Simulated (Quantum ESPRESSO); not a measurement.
TiPbO3:

```xyz
5
Lattice="3.9690 0.0000 0.0000 0.0000 3.9690 0.0000 0.0000 0.0000 3.9690" Properties=species:S:1:pos:R:3 pbc="T T T"
Pb    0.0000    0.0000    0.0000
Ti    1.9845    1.9845    1.9845
O     0.0000    1.9845    1.9845
O     1.9845    1.9845    0.0000
O     1.9845    0.0000    1.9845
```

Measurements of this composition are mostly on another form, of space group No. 99.

* Program: Quantum ESPRESSO 7.5
* Task: phonons
* Functional: WC
* Potentials or basis: PseudoDojo 0.4.1 SR PBE standard
* Cutoff: 1143 eV
* Density cutoff: 4572 eV
* k mesh: 6 × 6 × 6, shifted
* Occupations: fermi-dirac, width 0.05 eV
* Spin: no spin polarisation
* Mixing beta: 0.5
* Most SCF iterations: 120
* SCF threshold: 1e-09 Ry

The cell and the atoms were relaxed first, to 12.06 Å³/atom (a = 3.921 Å, b = 3.921 Å, c = 3.921 Å, α = 90.00°, β = 90.00°, γ = 90.00°), and the response was taken there.

The first run showed a gap, so the response started from a second, tighter run with fixed occupations.

Which infrared line is the strongest?

The T1u mode at 488 cm⁻¹, with 37.2 (D/Å)²/amu summed over its components.

Optical modes at Γ, degenerate ones joined, polar ones without the macroscopic field:
| cm⁻¹ | components | symmetry | active in | IR intensity, summed ((D/Å)²/amu) |
| --- | --- | --- | --- | --- |
| 140i | 3 | T1u | IR | 228.83 |
| 113 | 3 | T1u | IR | 19.03 |
| 229 | 3 | T2u | silent | 0.00 |
| 488 | 3 | T1u | IR | 37.18 |

Zone-centre frequencies without and with the macroscopic field along z (cm⁻¹):
|  | optical modes in rising order |
| --- | --- |
| without | 140i 140i 140i 113 113 113 229 229 229 488 488 488 |
| with the field | 140i 140i 100 113 113 229 229 229 418 488 488 667 |

Born effective charge tensors (e):
atom 1, Pb
```
3.88 0.00 0.00
0.00 3.88 0.00
0.00 0.00 3.88
```
atom 2, Ti
```
7.15 0.00 0.00
0.00 7.15 0.00
0.00 0.00 7.15
```
atom 3, O
```
-5.86  0.00  0.00
 0.00 -2.57  0.00
 0.00  0.00 -2.57
```
atom 4, O
```
-2.57  0.00  0.00
 0.00 -2.57  0.00
 0.00  0.00 -5.86
```
atom 5, O
```
-2.57  0.00  0.00
 0.00 -5.86  0.00
 0.00  0.00 -2.57
```

Caveat: the potentials were made for another functional, which shifts forces and pressure; some modes are imaginary.

Run time: the WC phonon run behind this took 27 min of wall time on one thread of Arm Neoverse V1. The host was shared with other jobs, which can slow a run.
